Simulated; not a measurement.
CsCl: other elements on the same sites

Computed with DFT r2SCAN, scalar-relativistic, plane waves, PAW. (500 eV cutoff, 6×6×6 k-mesh, Gaussian smearing of 0.02 eV, no spin polarisation)

The relaxed crystal:

```cif
data_structure
_symmetry_space_group_name_H-M 'Fm-3m'
_symmetry_Int_Tables_number 225
_cell_length_a 7.0131
_cell_length_b 7.0131
_cell_length_c 7.0131
_cell_angle_alpha 90.000
_cell_angle_beta 90.000
_cell_angle_gamma 90.000
_cell_volume 344.93
loop_
_atom_site_label
_atom_site_type_symbol
_atom_site_symmetry_multiplicity
_atom_site_Wyckoff_symbol
_atom_site_fract_x
_atom_site_fract_y
_atom_site_fract_z
_atom_site_occupancy
Cs1 Cs 4 a 0.00000 0.00000 0.00000 1
Cl1 Cl 4 b 0.50000 0.00000 0.00000 1
```

Each substitution replaces an element on all its sites; cell and atoms are then relaxed within the symmetry of the start. The crystals needn't be the stable forms of their compositions. Mesh and smearing follow each crystal's size and gap, and all runs are without spin polarisation. Gaps are generalised Kohn–Sham gaps over the whole zone.

Energies of formation count from the elements' standard states in the same functional (gases as molecules, bromine and mercury as crystals, carbon as graphite, phosphorus as black phosphorus), at zero temperature and without zero-point motion.

Spin-orbit coupling is left out, which matters for the bands and energies of heavy elements.

Task: Rank these by volume per atom, smallest first.
A. KI (Cl→I, Cs→K)
B. CsBr (Cl→Br)
C. RbCl (Cs→Rb)
D. LiF (Cl→F, Cs→Li)
E. CsI (Cl→I)
F. NaCl (Cs→Na)
G. CsCl (the start)

Result: D (7.94 Å³), F (22.05 Å³), C (36.16 Å³), G (43.12 Å³), A (44.44 Å³), B (48.94 Å³), E (58.95 Å³).

Task: Rank them by formation energy in this structure, most negative first.
A. NaCl (Cs→Na)
B. CsI (Cl→I)
C. RbCl (Cs→Rb)
D. CsCl (the start)
E. LiF (Cl→F, Cs→Li)
F. KI (Cl→I, Cs→K)
G. CsBr (Cl→Br)

Result: E (-3.171 eV/atom), D (-2.244 eV/atom), C (-2.225 eV/atom), A (-2.098 eV/atom), G (-2.021 eV/atom), B (-1.775 eV/atom), F (-1.710 eV/atom).

Task: Rank them by gap, widest first.
A. NaCl (Cs→Na)
B. LiF (Cl→F, Cs→Li)
C. CsCl (the start)
D. CsI (Cl→I)
E. RbCl (Cs→Rb)
F. CsBr (Cl→Br)
G. KI (Cl→I, Cs→K)

Result: B (10.33 eV), A (5.97 eV), E (5.55 eV), C (5.48 eV), F (4.91 eV), G (4.59 eV), D (4.48 eV).

Time and hardware: 23 of the runs behind this needed 1.6 to 41 s of wall time each (median 5.6 s), on one thread (processor not recorded). The program was a development build.
